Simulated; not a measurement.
# HC: varying the input

The task: vary one input for HC at random, run each variation, and where one fails, undo its changes one group at a time.

Computed with an electronic-structure code (DFT PBE, scalar-relativistic, plane waves, PAW for the reference; the trials change it, as their inputs show, unless a step's input says otherwise).

20 further runs of the same task are left out: 8 that didn't finish, 12 set aside as unsound or not needed.

## (1) Starting point

Symmetry: P-3m1, No. 164, trigonal system. The conventional cell has a = 2.528 Å, b = 2.528 Å, c = 4.873 Å, α = 90.00°, β = 90.00°, γ = 120.00°. H (site symmetry 3m) is surrounded by 1 C at 1.11 Å. C (site symmetry 3m) has 1 H at 1.11 Å as nearest neighbours.

Coordinates:

```
H C
1.0
     2.52817    0.00000    0.00000
    -1.26408    2.18946    0.00000
     0.00000    0.00000    4.87345
H C
2 2
Direct
  0.33333 0.66667 0.77383
  0.66667 0.33333 0.22617
  0.33333 0.66667 0.54708
  0.66667 0.33333 0.45292
```

Source of the structure: the Materials Project (structure only). It is taken as it stands there.

## (2) The reference input

Input file input.yaml:

```yaml
crystal:
  lattice:
    - [2.5281676507, 0.0, 0.0]
    - [-1.2640838253, 2.1894574105, 0.0]
    - [0.0, 0.0, 4.8734453]
  atoms:
    - { symbol: H, position: [0.33333333, 0.66666667, 0.77382808] }
    - { symbol: H, position: [0.66666667, 0.33333333, 0.22617192] }
    - { symbol: C, position: [0.33333333, 0.66666667, 0.54708427] }
    - { symbol: C, position: [0.66666667, 0.33333333, 0.45291573] }
basis:
  ecutwfc: 420
kpoints:
  mp_grid: { grid: [12, 12, 6] }
hamiltonian:
  xc: pbe
scf:
  occupations: { method: gaussian, width: 0.1 }
output:
  forces: true
  stress: true
  eigenvalues: true
```

It was run beforehand and gave: -133.5067 eV/atom at zero smearing, pressure 2.62 GPa, largest force 0.125 eV/Å, gap on the mesh 3.40 eV, in 6 SCF cycles and 1 s.

These settings were drawn at random to show what each does; none of the numbers is a converged property of the crystal. Energies are extrapolated to zero smearing. Many trials also carry a cap on SCF cycles, which stays when other changes are undone.

## (3) Trial 1

Input file input.yaml:

```yaml
crystal:
  lattice:
    - [2.5281676507, 0.0, 0.0]
    - [-1.2640838253, 2.1894574105, 0.0]
    - [0.0, 0.0, 4.8734453]
  atoms:
    - { symbol: H, position: [0.3333333333, 0.6666666667, 0.77382808] }
    - { symbol: H, position: [0.6666666667, 0.3333333333, 0.22617192] }
    - { symbol: C, position: [0.3333333333, 0.6666666667, 0.54708427] }
    - { symbol: C, position: [0.6666666667, 0.3333333333, 0.45291573] }
basis:
  ecutwfc: 420
  ecutrho_ratio: 10
kpoints:
  mp_grid: { grid: [12, 12, 6] }
hamiltonian:
  xc: revpbe
scf:
  occupations: { method: gaussian, width: 0.1 }
output:
  forces: true
  stress: true
  eigenvalues: true
relax:
  adjacent_minimum: "off"
  f_tol: 0.06
  max_steps: 5
  cell: { p_target: 5 }
```

Command:

```bash
$ dft run input.yaml --threads 1 --pin off --max-ram 1331MiB --backend cpu --events-out ev --progress --plain --runs-dir out
```

What it wrote:

```text
Warning: RAYON_NUM_THREADS=1 ignored (pool sized by the plan → 1); use --threads N
The last accepted step is kept in <dir> (removed where the run ends without a failure and the disk answers)
Engine: dft, x86_64-unknown-linux-gnu
Pseudopotentials: kind: paw
Pseudopotential: H, paw, valence charge 1, recommended cutoff 420 eV (normal), H.paw
Pseudopotential: C, paw, valence charge 4, recommended cutoff 420 eV (normal), C.paw
Functional definition: revPBE
  parameter kappa = 1.245
  parameter beta = 0.06672455060314922
  exchange = pbe_x(kappa = kappa, mu = beta*pi^2/3)
  correlation = pbe_c(beta = beta)
Crystal: 4 atoms, lattice volume = 26.976 Å³
Basis set: ecut = 420 eV, 527 PW (Γ), exchange–correlation on 54×54×108 points (8 copies of the dense FFT grid, shifted against one another)
Bands: 9, of which v1, the nominal top of the filled ones, is band 5 counted from 1 (4 counted from 0)
Symmetry: 12 space group operations
Space group: P-3m1 (ITA 164), of the structure as read, at distance tolerance 3.0e-5 Å
k-points: 100 of 864
Non-local potential: H, projectors of the file, l = 0: 2, l = 1: 1
Non-local potential: C, projectors of the file, l = 0: 2, l = 1: 2, l = 2: 1
PAW form: soft (Blöchl's): semilocal exchange-correlation on the pseudo side does not see the compensation charge
PAW frozen core: C, regenerated for the run's functional, and the local potential with it (the file was generated under x = pbe(κ = 0.804, μ = 0.2195149727645171), c = pbe(β = 0.06672455060314922))
PAW one-centre angular grid: H, 110 points (default); XC on 64 Gauss nodes
PAW one-centre angular grid: C, 110 points (default); XC on 64 Gauss nodes
Initial density: superposition of atomic densities (neutral atoms: chi_scale 0, normalization atom), corrected by the library's trained network
Initial wavefunctions: pseudopotential atomic-orbital guess
Functional: x = revpbe(κ = 1.245, μ = 0.2195149727645171), c = pbe(β = 0.06672455060314922)
SCF iter   1: F=—  HF=-536.008460 eV  |F-HF|=—  |Δ(HF+E_count)|=         —  Δρ=5.53e-3  dr2=9.96e-3  ethr=1.77e-3  ⟨swp⟩=4.4  Hψ=5523  notcnv=0
preconditioner: auto → none  [insulator: Δε(μ)=3.563 eV  Ē_g=16.645 eV  σ=0.100 eV  W_gap=1.00  n_scr=2 (ndim 8)  ℏωp=22.6 eV  f_vac=0.015  D(μ)=0.00/eV (n_scr^D=0)  ε∞_Penn≈2.8]
SCF iter   2: F=—  HF=-536.011832 eV  |F-HF|=—  |Δ(HF+E_count)|=   3.37e-3  Δρ=3.40e-3  dr2=1.95e-3  ethr=9.96e-5  ⟨swp⟩=2.0  Hψ=1995  notcnv=0
SCF iter   3: F=—  HF=-536.014257 eV  |F-HF|=—  |Δ(HF+E_count)|=   2.42e-3  Δρ=5.44e-4  dr2=2.28e-4  ethr=1.95e-5  ⟨swp⟩=2.1  Hψ=1504  notcnv=0
SCF iter   4: F=—  HF=-536.014405 eV  |F-HF|=—  |Δ(HF+E_count)|=   1.48e-4  Δρ=1.47e-4  dr2=2.63e-6  ethr=2.28e-6  ⟨swp⟩=2.4  Hψ=1330  notcnv=0
SCF iter   5: F=—  HF=-536.014420 eV  |F-HF|=—  |Δ(HF+E_count)|=   1.50e-5  Δρ=2.26e-5  dr2=1.10e-7  ethr=2.63e-8  ⟨swp⟩=2.2  Hψ=1389  notcnv=0
SCF iter   6: F=-536.014420 eV  HF=-536.014420 eV  |F-HF|=4.52e-9  |Δ(HF+E_count)|=   4.92e-9  Δρ=2.81e-6  dr2=9.56e-10  ethr=1.00e-9  ⟨swp⟩=5.5  Hψ=4351  notcnv=0
SCF 1 converged in 6 iterations: F = -536.014420 eV  dr2 = 9.56e-10
relax step   1: F+E_penalty+E_count = -536.01442002 eV  Δ(F+E_penalty+E_count) = +0.000e0 eV  max|allowed force component| = 7.677e-2 eV/Å  Δτ_max = 0.0000 Å  P = +4.851 GPa  Ω = 26.976 Å³  (6 SCF iters, dr2 threshold 1.00e-7 eV, accepted)
Crystal: 4 atoms, lattice volume = 25.662 Å³
Basis set: ecut = 420 eV, 513 PW (Γ), exchange–correlation on 54×54×108 points (8 copies of the dense FFT grid, shifted against one another)
Initial density: handed on by an earlier stage of this run
Initial wavefunctions: those handed on with the density
iter 1 solved again at ethr=1.78e-4 eV; its pass at ethr=3.10e-3 eV (dr2=1.78e-2 eV) is discarded
SCF iter   1: F=—  HF=-535.991663 eV  |F-HF|=—  |Δ(HF+E_count)|=         —  Δρ=1.30e-2  dr2=1.80e-2  ethr=1.78e-4  ⟨swp⟩=1.0  Hψ=8065  notcnv=0
preconditioner: auto → none  [insulator: Δε(μ)=3.759 eV  Ē_g=16.759 eV  σ=0.100 eV  W_gap=1.00  n_scr=2 (ndim 8)  ℏωp=23.2 eV  f_vac=0.009  D(μ)=0.00/eV (n_scr^D=0)  ε∞_Penn≈2.9]
SCF iter   2: F=—  HF=-535.994490 eV  |F-HF|=—  |Δ(HF+E_count)|=   2.83e-3  Δρ=6.19e-3  dr2=4.22e-3  ethr=1.78e-4  ⟨swp⟩=1.0  Hψ=900  notcnv=0
SCF iter   3: F=—  HF=-535.995828 eV  |F-HF|=—  |Δ(HF+E_count)|=   1.34e-3  Δρ=4.30e-4  dr2=4.36e-5  ethr=4.22e-5  ⟨swp⟩=2.8  Hψ=1310  notcnv=0
SCF iter   4: F=—  HF=-535.995825 eV  |F-HF|=—  |Δ(HF+E_count)|=   2.79e-6  Δρ=1.19e-4  dr2=3.35e-6  ethr=4.36e-7  ⟨swp⟩=2.5  Hψ=1319  notcnv=0
SCF iter   5: F=-535.995827 eV  HF=-535.995827 eV  |F-HF|=1.53e-7  |Δ(HF+E_count)|=   2.15e-6  Δρ=2.80e-5  dr2=1.59e-7  ethr=4.00e-9  ⟨swp⟩=7.0  Hψ=4925  notcnv=0
SCF 2 converged in 5 iterations: F = -535.995827 eV  dr2 = 1.59e-7
relax step   2: F+E_penalty+E_count = -535.99582739 eV  Δ(F+E_penalty+E_count) = +1.859e-2 eV  max|allowed force component| = 7.452e-2 eV/Å  Δτ_max = 0.0684 Å  P = +5.545 GPa  Ω = 25.662 Å³  energy of the carried Pulay correction = +4.254e-3 eV  (5 SCF iters, dr2 threshold 4.00e-7 eV, accepted)
Crystal: 4 atoms, lattice volume = 24.739 Å³
iter 1 solved again at ethr=9.97e-5 eV; its pass at ethr=3.10e-3 eV (dr2=9.97e-3 eV) is discarded
SCF iter   1: F=—  HF=-535.970601 eV  |F-HF|=—  |Δ(HF+E_count)|=         —  Δρ=1.02e-2  dr2=1.02e-2  ethr=9.97e-5  ⟨swp⟩=1.0  Hψ=7892  notcnv=0
preconditioner: auto → none  [insulator: Δε(μ)=4.068 eV  Ē_g=16.840 eV  σ=0.100 eV  W_gap=1.00  n_scr=2 (ndim 8)  ℏωp=23.6 eV  f_vac=0.005  D(μ)=0.00/eV (n_scr^D=0)  ε∞_Penn≈3.0]
SCF iter   2: F=—  HF=-535.972623 eV  |F-HF|=—  |Δ(HF+E_count)|=   2.02e-3  Δρ=4.68e-3  dr2=2.33e-3  ethr=9.97e-5  ⟨swp⟩=1.0  Hψ=900  notcnv=0
SCF iter   3: F=—  HF=-535.973649 eV  |F-HF|=—  |Δ(HF+E_count)|=   1.03e-3  Δρ=9.56e-4  dr2=2.37e-4  ethr=2.33e-5  ⟨swp⟩=2.4  Hψ=1288  notcnv=0
SCF iter   4: F=—  HF=-535.973583 eV  |F-HF|=—  |Δ(HF+E_count)|=   6.63e-5  Δρ=1.46e-4  dr2=3.03e-6  ethr=2.37e-6  ⟨swp⟩=2.5  Hψ=1246  notcnv=0
SCF iter   5: F=—  HF=-535.973587 eV  |F-HF|=—  |Δ(HF+E_count)|=   4.02e-6  Δρ=4.28e-5  dr2=4.14e-7  ethr=4.00e-9  ⟨swp⟩=7.0  Hψ=5173  notcnv=0
SCF iter   6: F=-535.973587 eV  HF=-535.973587 eV  |F-HF|=6.47e-9  |Δ(HF+E_count)|=   9.29e-8  Δρ=6.19e-6  dr2=6.41e-9  ethr=4.00e-9  ⟨swp⟩=5.2  Hψ=4319  notcnv=0
SCF 3 converged in 6 iterations: F = -535.973587 eV  dr2 = 6.41e-9
relax step   3: F+E_penalty+E_count = -535.97358653 eV  Δ(F+E_penalty+E_count) = +2.224e-2 eV  max|allowed force component| = 8.489e-2 eV/Å  Δτ_max = 0.0545 Å  P = +5.804 GPa  Ω = 24.739 Å³  energy of the carried Pulay correction = +7.370e-3 eV  (6 SCF iters, dr2 threshold 4.00e-7 eV, accepted)
[... 9 lines left out ...]
relax step   4: F+E_penalty+E_count = -535.97776995 eV  Δ(F+E_penalty+E_count) = -4.183e-3 eV  max|allowed force component| = 2.713e-1 eV/Å  Δτ_max = 0.0017 Å  P = +3.675 GPa  Ω = 24.961 Å³  energy of the carried Pulay correction = +6.611e-3 eV  (5 SCF iters, dr2 threshold 4.00e-7 eV, rejected (line search))
Crystal: 4 atoms, lattice volume = 24.846 Å³
iter 1 solved again at ethr=1.29e-5 eV; its pass at ethr=3.10e-3 eV (dr2=1.29e-3 eV) is discarded
SCF iter   1: F=—  HF=-535.977519 eV  |F-HF|=—  |Δ(HF+E_count)|=         —  Δρ=2.52e-3  dr2=1.31e-3  ethr=1.29e-5  ⟨swp⟩=1.3  Hψ=6958  notcnv=0
preconditioner: auto → none  [insulator: Δε(μ)=4.087 eV  Ē_g=16.839 eV  σ=0.100 eV  W_gap=1.00  n_scr=2 (ndim 8)  ℏωp=23.6 eV  f_vac=0.014  D(μ)=0.00/eV (n_scr^D=0)  ε∞_Penn≈3.0]
SCF iter   2: F=—  HF=-535.977144 eV  |F-HF|=—  |Δ(HF+E_count)|=   3.76e-4  Δρ=9.07e-4  dr2=1.07e-4  ethr=1.29e-5  ⟨swp⟩=2.4  Hψ=1187  notcnv=0
SCF iter   3: F=—  HF=-535.977118 eV  |F-HF|=—  |Δ(HF+E_count)|=   2.60e-5  Δρ=2.73e-4  dr2=1.08e-5  ethr=1.07e-6  ⟨swp⟩=2.4  Hψ=1315  notcnv=0
SCF iter   4: F=—  HF=-535.977117 eV  |F-HF|=—  |Δ(HF+E_count)|=   8.26e-7  Δρ=4.01e-5  dr2=1.71e-7  ethr=1.08e-7  ⟨swp⟩=2.5  Hψ=1298  notcnv=0
SCF iter   5: F=—  HF=-535.977118 eV  |F-HF|=—  |Δ(HF+E_count)|=   1.12e-6  Δρ=3.10e-6  dr2=1.32e-9  ethr=1.71e-9  ⟨swp⟩=2.4  Hψ=1390  notcnv=0
SCF iter   6: F=-535.977118 eV  HF=-535.977118 eV  |F-HF|=1.80e-11  |Δ(HF+E_count)|=   1.92e-9  Δρ=3.90e-7  dr2=2.08e-11  ethr=1.00e-12  ⟨swp⟩=4.0  Hψ=3904  notcnv=0
SCF 5 converged in 6 iterations: F = -535.977118 eV  dr2 = 2.08e-11
relax step   5: F+E_penalty+E_count = -535.97711803 eV  Δ(F+E_penalty+E_count) = -3.531e-3 eV  max|allowed force component| = 1.870e-2 eV/Å  Δτ_max = 0.0020 Å  P = +5.156 GPa  Ω = 24.846 Å³  energy of the carried Pulay correction = +7.001e-3 eV  (6 SCF iters, accepted)
Step failed. What follows is not a result of the run: it is the report of the last solve that finished, which converged after 6 SCF iterations.
Free energy (F): -535.977118 eV
Harris-Foulkes:  -535.977118 eV  (|F-HF|=1.80e-11)
Internal energy: -535.977118 eV  (E = F + TS)
E sigma→0 (E₀):  -535.977118 eV
Fermi energy:    6.225585 eV
--- Per-component energies (eV) ---
  E_band       = -28.574928
  E_kinetic    = 212.347129
  E_local      = -418.171025  (includes V_loc(G=0)·N_el)
  E_nonlocal   = 56.175713
  E_hartree    = 139.813451
  E_xc         = -115.813683
  E_vxc        = -144.300236  (∫ρ·V_xc dr)
  E_paw        = -201.363627  (= ΣΔE_a)
  E_vpaw       = -14.253367  (= ΣTr[D̂ρ^β])
  E_aug_tail   = -0.000001  (compensation charges beyond the density's cutoff)
  E_ewald      = -208.941738
  E_core_change = -0.023335  (= ΣΔE_core)
  E_smearing   = -0.000000  (= −TS)
  E_closure    = 0.000000  (closes the sum)
  Σ components = -535.977118   (vs F -535.977118, Δ=0.00e0)
--- Forces (eV/Å), atoms counted from 1 ---
  atom   1  H      0.00000000    -0.00000000    -0.00530325
  atom   2  H     -0.00000000     0.00000000     0.00530325
  atom   3  C     -0.00000000     0.00000000     0.01870442
  atom   4  C      0.00000000    -0.00000000    -0.01870442
  max |Σ_I F_I| component: 1.82e-17 eV/Å
--- Stress (GPa, compression-positive) ---
        4.617785      -0.000000      -0.000000
       -0.000000       4.617785       0.000000
        0.000000       0.000000       4.587401
  P = ⅓ Tr σ = 4.6077 GPa (46.077 kbar)
--- Band table (eV; the first three rows and the last of 100) ---
  k-point 0: bands = ["-13.4607", "-5.1804", "0.1060", "4.1902", "4.1902", "12.3881", "13.1822", "13.1822", "13.6932"]
  k-point 1: bands = ["-13.4360", "-5.4556", "0.6944", "4.1915", "4.1915", "11.1019", "13.1836", "13.1836", "14.3499"]
  k-point 2: bands = ["-13.3852", "-5.9170", "1.9589", "4.1941", "4.1941", "9.2291", "13.1864", "13.1864", "14.8354"]
  k-point 99: bands = ["-6.7186", "-6.7186", "-3.0916", "-0.1242", "-0.1242", "11.5306", "16.0692", "16.0692", "18.1643"]
End of that report.
this run last wrote the structure of step 5 to <dir>
Error: variable-cell relaxation did not converge after 5 steps: max|allowed force component| = 1.87e-2 eV/Å (threshold 6.0e-2), largest principal stress residual = 1.66e-1 GPa on the free part of the cell (threshold 5.0e-2). Raise `relax.max_steps` over both its present limit and 5, loosen the thresholds, or start from a cell closer to the target (`relax.cell.p_target` or `relax.cell.sigma_target`). Where this run's directory can be resumed (`checkpoint.write`), a resume goes on for up to `relax.max_steps` more
```

Run time: 7.4 s. Hardware: 1 thread of an x86-64 CPU, shared host; peak memory 0.43 GiB.

The run stops unconverged after 28 SCF iterations.

## (4) Trial 1, with the task set back

Changes to input.yaml since step 3:

```diff
@@ -23,6 +23 @@
   eigenvalues: true
-relax:
-  adjacent_minimum: "off"
-  f_tol: 0.06
-  max_steps: 5
-  cell: { p_target: 5 }
```

Command:

```bash
$ dft run input.yaml --threads 1 --pin off --max-ram 1331MiB --backend cpu --events-out ev --progress --plain --runs-dir out
```

What it wrote (excerpt; [...] marks lines left out):

```text
[...]
SCF converged after 6 iterations
Free energy (F): -536.014420 eV
[...]
E sigma→0 (E₀):  -536.014420 eV
Fermi energy:    5.286989 eV
[...]
--- Forces (eV/Å), atoms counted from 1 ---
  atom   1  H      0.00000000     0.00000000     0.07677461
  atom   2  H     -0.00000000    -0.00000000    -0.07677461
  atom   3  C     -0.00000000     0.00000000     0.07225362
  atom   4  C      0.00000000    -0.00000000    -0.07225362
[...]
--- Stress (GPa, compression-positive) ---
        5.576042      -0.000000       0.000000
       -0.000000       5.576042      -0.000000
        0.000000      -0.000000       3.400052
  P = ⅓ Tr σ = 4.8507 GPa (48.507 kbar)
--- Band table (eV; the first three rows and the last of 100) ---
  k-point 0: bands = ["-14.1716", "-6.1210", "-0.2129", "3.4900", "3.4900", "10.7075", "12.4744", "12.5205", "12.5205"]
[...]
```

It took 1.2 s on 1 thread of an x86-64 CPU, shared host; peak memory 0.42 GiB.

Forces of this functional on these PAW sets can be off by 10 %.

(Continued in part 2 of 2.)
